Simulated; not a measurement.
A (110) slab of CuO (C2/c (No. 15)), 9 planes, outer planes Cu (top) and Cu (bottom), with 17 atoms (Cu9O8) in a surface cell of A = 14.737 Å², as cut from the bulk:

```yaml
crystal:
  lattice:
    - [2.89411, 0.00000, 0.00000]
    - [0.00068, 5.09202, 0.00000]
    - [0.00000, 0.00000, 26.57636]
  atoms:
    - { symbol: Cu, position: [0.49597, 0.49992, 0.28221] }
    - { symbol: Cu, position: [0.99395, 0.99989, 0.33665] }
    - { symbol: O, position: [0.49391, 0.24989, 0.33665] }
    - { symbol: O, position: [0.49399, 0.74989, 0.33666] }
    - { symbol: Cu, position: [0.49193, 0.49985, 0.39110] }
    - { symbol: Cu, position: [0.98992, 0.99981, 0.44555] }
    - { symbol: O, position: [0.48988, 0.24981, 0.44555] }
    - { symbol: O, position: [0.48996, 0.74981, 0.44556] }
    - { symbol: Cu, position: [0.48790, 0.49977, 0.50000] }
    - { symbol: Cu, position: [0.98588, 0.99974, 0.55445] }
    - { symbol: O, position: [0.48584, 0.24974, 0.55444] }
    - { symbol: O, position: [0.48592, 0.74974, 0.55445] }
    - { symbol: Cu, position: [0.48387, 0.49970, 0.60890] }
    - { symbol: Cu, position: [0.98185, 0.99966, 0.66335] }
    - { symbol: O, position: [0.48181, 0.24966, 0.66334] }
    - { symbol: O, position: [0.48189, 0.74966, 0.66335] }
    - { symbol: Cu, position: [0.47983, 0.49962, 0.71779] }
```

Theory: DFT PBEsol, scalar-relativistic, plane waves, PAW. Settings: cutoff 420 eV, Γ-centred mesh 12×7×1 on the computed 17-atom cell, Gaussian smearing of 0.10 eV; no spin polarisation. The cell repeats along c with a dipole correction in the vacuum.

The relaxed slab holds 8 formula units of CuO and 1 further Cu. Against those formula units in the bulk and the further Cu in its standard state it lies 3.553 eV higher. The formation energy of CuO from the standard states is -1.223 eV a formula unit (uncorrected, no zero-point or thermal terms).

Q: Over what range can the chemical potential of Cu vary, and what is the surface energy at both ends?

A: In contact with the bulk, μ(Cu) + μ(O) is fixed. With Δμ counted from the standard states, Δμ(Cu) ≤ 0 keeps elemental Cu from forming, and Δμ(O) ≤ 0 requires Δμ(Cu) ≥ ΔH = -1.223 eV. Other compounds of Cu and O can narrow this range. Then γ, the mean of both faces, = [3.553 eV − 1.00·Δμ(Cu)]/(2A). At the Cu-rich end (Δμ = 0): 3.553/(2 × 14.737) × 16.02 = 1.93 J/m². At the Cu-poor end: (3.553 + 1.223)/(2 × 14.737) × 16.02 = 2.60 J/m².

Q: How does its energy depend on growth conditions?

A: It carries an excess of Cu, so its energy falls by 0.54 J/m² for each eV that μ(Cu) rises: Cu-rich conditions lower it; whether it appears depends on the other terminations.

Spin polarisation was left out, and a magnetic state may lie lower.

Time and hardware: 5 of the runs behind this took 1.9 s to 6.5 min of wall time each (median 4.8 s), on 2 to 4 threads of AMD EPYC 9R45 (Zen 5), where recorded. Among them: PBEsol single point (2 runs, 4 to 17 atoms), 2.8 to 69 s each on 2 threads; PBEsol relaxation (17 atoms), 6.5 min on 2 threads. Launch command of the longest: `dft run input.yaml --threads 2 --pin off --max-ram 5120MiB --backend cpu --events-out ev --progress --plain --runs-dir out`. The times give a sense of scale, and aren't a controlled comparison. Some hosts were shared, and the program was a development build.
